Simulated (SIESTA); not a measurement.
Crystal: ThSb.

```
Th Sb
1.0
     0.00000    3.15900    3.15900
     3.15900    0.00000    3.15900
     3.15900    3.15900    0.00000
Th Sb
1 1
Cartesian
  0.0000 0.0000 0.0000
  3.1590 3.1590 3.1590
```

| Property | Result |
| --- | --- |
| Program | SIESTA 5.4.2 |
| Task | relaxation of cell and atoms |
| Functional | PBE |
| Potentials or basis | PseudoDojo 0.4 standard with unnamed-code NC actinides (PBE files) |
| Basis | DZP (energy shift 0.003 Ry; two zetas on semicore shells) |
| Grid cutoff | 800 Ry |
| Energy shift | 0.003 Ry |
| k mesh | 5 × 5 × 5 |
| Occupations | fermi-dirac, width 0.05 eV |
| Spin | no spin polarisation |

At the start: pressure 7.1 GPa; volume 31.52 Å³/atom.

How do energy, volume and symmetry change on relaxing?

Over 4 steps the energy falls by 55.1 meV/atom and the volume is 34.12 Å³/atom (+8.2 %); space group Fm-3m (No. 225, to 0.05 Å).

Step by step:
| step | energy change (eV) | largest force (eV/Å) | pressure (GPa) | volume (Å³) |
| --- | --- | --- | --- | --- |
| 1 | 0.0000 | 0.0000 | 7.14 | 63.05 |
| 2 | -0.0191 | 0.0000 | 6.50 | 63.49 |
| 3 | -0.1102 | 0.0000 | -0.23 | 68.47 |
| 4 | -0.1102 | 0.0000 | 0.04 | 68.24 |

Final structure:
```yaml
crystal:
  lattice:
    - [0.00011, 3.24351, 3.24351]
    - [3.24351, 0.00011, 3.24351]
    - [3.24351, 3.24351, 0.00011]
  atoms:
    - { symbol: Th, position: [0.00000, 0.00000, 0.00000] }
    - { symbol: Sb, position: [0.50000, 0.50000, 0.50000] }
```

Caveat: short orbitals over semicore shells can move pressures by several GPa; the basis of atomic orbitals isn't converged, which shifts pressures, moduli and gaps.

Cost: a run of the PBE cell relaxation behind this (2 atoms in its input) took 4.1 min of wall time on one thread of Arm Neoverse V2. Launch command: `siesta < ThSb.fdf > ThSb.out 2>&1`. The host was shared with other jobs, which can slow a run.
